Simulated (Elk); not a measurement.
**Bands of Yb**

```yaml
crystal:
  lattice:
    - [3.87990, 0.00000, 0.00000]
    - [-1.93995, 3.36009, 0.00000]
    - [0.00000, 0.00000, 6.38590]
  atoms:
    - { symbol: Yb, position: [0.33333, 0.66667, 0.25000] }
    - { symbol: Yb, position: [0.66667, 0.33333, 0.75000] }
```

Atom numbers follow the list: Yb1, Yb2.

The cell comes from COD entry 1540221, which wasn't checked; take it as a given geometry.

Semilocal functionals without a Hubbard term describe localised f shells poorly; where the shell is localised, the real material differs.

Spin–orbit coupling is left out, though it moves levels of the heavy atoms by tenths of an eV or more.

Computed with DFT, PBE, all-electron APW+lo, Dirac cores, scalar-relativistic bands (Elk 11.2.3 with local patches).

Sampling and basis: a Γ-centred 9×9×5 k mesh, Fermi–Dirac smearing of 0.0272 eV, R·Kmax = 8 on the mean sphere radius, lmax = 10, no spin polarisation; no run of a second program bears this one out, and levels, gaps and moments can depend on Elk's basis and start.

Points in fractions of the reciprocal vectors of this cell: Γ (0, 0, 0), M (0.5, 0, 0), K (0.333, 0.333, 0), A (0, 0, 0.5), L (0.5, 0, 0.5), H (0.333, 0.333, 0.5). The path joins them by straight lines in the order Γ–M–K–Γ–A–L–H–A–L; legs that retrace an earlier one aren't tabulated. Energies are in eV from the Fermi level.

(1) List the levels at L between -20 and 9 eV.

(2) List the levels at H between -20 and 9 eV.

(3) List the levels at A between -20 and 9 eV.

(4) What is the band gap?

Answers

(1) -1.27 (×2), -0.38 (×2), -0.37 (×2), -0.35 (×4), -0.32 (×2), -0.29 (×4), 0.30 (×2), 1.55 (×2), 3.60 (×2), 5.32 (×2), 6.09 (×2), 6.32 (×2).

(2) -0.48 (×2), -0.39 (×2), -0.36 (×2), -0.35 (×2), -0.34 (×2), -0.33 (×2), -0.29 (×2), 0.16 (×2), 0.19 (×2), 0.51 (×2), 3.41 (×2), 4.86 (×2), 6.31 (×2), 6.51 (×2), 8.22 (×2).

(3) -3.69 (×2), -0.41 (×2), -0.36 (×2), -0.35 (×4), -0.29 (×4), -0.27 (×2), 1.47 (×2), 2.71 (×4), 5.07 (×4), 8.59 (×2).

(4) None at this level of theory (metallic, semimetallic, or a small gap that the functional closes).

Time and hardware: the Elk run behind this (2 atoms in its input) needed 92 s (wall time) on one thread (processor not recorded).
